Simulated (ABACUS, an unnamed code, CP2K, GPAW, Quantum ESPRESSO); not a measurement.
# InAs: equilibrium volume by level of theory

The structure is cubic, space group F-43m (No. 216). Conventional cell: a = 6.036 Å, b = 6.036 Å, c = 6.036 Å, α = 90.00°, β = 90.00°, γ = 90.00°. In (site symmetry -43m) has 4 As at 2.61 Å as nearest neighbours. As (site symmetry -43m) is surrounded by 4 In at 2.61 Å.

```csv
rung,level,program and potentials,cutoff (eV),k mesh,smearing,task,core time,chip,equilibrium volume (Å³/atom),notes
LDA,LDA,"unnamed code, all-electron LAPW, scalar-relativistic",-,8 × 8 × 8,fermi-dirac 0.05,relaxation of cell and atoms,34 s,Arm Neoverse V2,27.37,-
GGA + dispersion,PBE+D4,"unnamed code, all-electron LAPW, scalar-relativistic",-,8 × 8 × 8,fermi-dirac 0.05,relaxation of cell and atoms,39 s,Arm Neoverse V2,28.52,-
GGA + dispersion,PBEsol+D3(BJ),"unnamed code, all-electron LAPW, scalar-relativistic",-,8 × 8 × 8,fermi-dirac 0.05,relaxation of cell and atoms,66 s,Intel Xeon Skylake/Cascade Lake,27.35,-
GGA + dispersion,RPBE+D4,"GPAW, the program's PAW data sets (release 1.2.1) made for this functional",600,6 × 6 × 6,fermi-dirac 0.05,equation of state,-,Arm Neoverse V1,28.35,-
GGA,BLYP,"unnamed code, all-electron LAPW, scalar-relativistic",-,8 × 8 × 8,fermi-dirac 0.05,relaxation of cell and atoms,88 s,Intel Xeon Skylake/Cascade Lake,31.48,-
GGA,PBEsol,"ABACUS, SSSP 1.3 efficiency PBE, plane waves",748,6 × 6 × 6,fermi-dirac 0.05,relaxation of cell and atoms,-,Intel Xeon Platinum 8488C Sapphire Rapids,28.36,potentials made for PBE
LDA,LDA,"Quantum ESPRESSO, PseudoDojo 0.4.1 SR LDA standard",1088,8 × 8 × 8,fermi-dirac 0.05,equation of state,-,Arm Neoverse V1,27.32,-
GGA + dispersion,PBE+D3(BJ),"Quantum ESPRESSO, PseudoDojo 0.4.1 SR PBE standard",1143,8 × 8 × 8,fermi-dirac 0.05,equation of state,-,Arm Neoverse V2,28.65,-
GGA,PBEsol,"Quantum ESPRESSO, PseudoDojo 0.4.1 SR PBEsol standard",1143,8 × 8 × 8,fermi-dirac 0.05,equation of state,-,Arm Neoverse V1,28.25,-
meta-GGA,r2SCAN,"CP2K, POTENTIAL_UZH In GTH-SCAN-q13, As GTH-SCAN-q5; TZVP-MOLOPT-SCAN-GTH basis",-,8 × 8 × 8,fermi-dirac 0.05,equation of state,-,Intel Xeon Platinum 8488C Sapphire Rapids,28.30,atomic basis
```

Times are single runs on shared hosts and different chips, so they are rough; meshes, cutoffs and the tasks' sizes weigh on the time. All rows: no spin polarisation. Smearing widths are in eV. For a metal such meshes aren't converged. Meshes differ between rows, which moves values too. Meshes are those of the run's cell of 2 atoms unless a note names another. Relaxations start from the cell shown or near it and stop with a little pressure left. Runs on faulty files, with rough fits or with known faults for this quantity aren't shown. No row holds spin-orbit coupling.

By rung: LDA 27.32 to 27.37; GGA + dispersion 27.35 to 28.65; GGA 28.25 to 31.48; meta-GGA in atomic bases 28.30 (Å³/atom).

LDA gives a compact InAs lattice and BLYP by far the largest, at 31.48 Å³/atom. Gradient corrections favour inhomogeneous densities and so weaken the overbinding of the polar covalent In–As bonds. PBEsol moderates this by restoring the exchange response of a slowly varying density, whereas BLYP misses the uniform-gas limit in its correlation, a known weakness for extended solids.

The ordering isn't simply one of rungs: PBEsol+D3(BJ), at 27.35 Å³/atom, falls between the two LDA values. Bare PBEsol lies clearly higher, and since the two LDA results agree closely across programs, the contraction probably comes mainly from the added pairwise attraction. Likewise, RPBE+D4 ends up slightly below PBE+D4 although RPBE alone is normally the softer-binding functional, which suggests that its larger dispersion term offsets the weaker bonding.

The measured volume lies between the LDA and bare PBEsol results, so dispersion takes PBEsol from slight overestimation to slight underestimation. Closeness to experiment here therefore doesn't establish that a functional describes the band gap or bond energy equally well.

Quantum ESPRESSO was version 7.5.
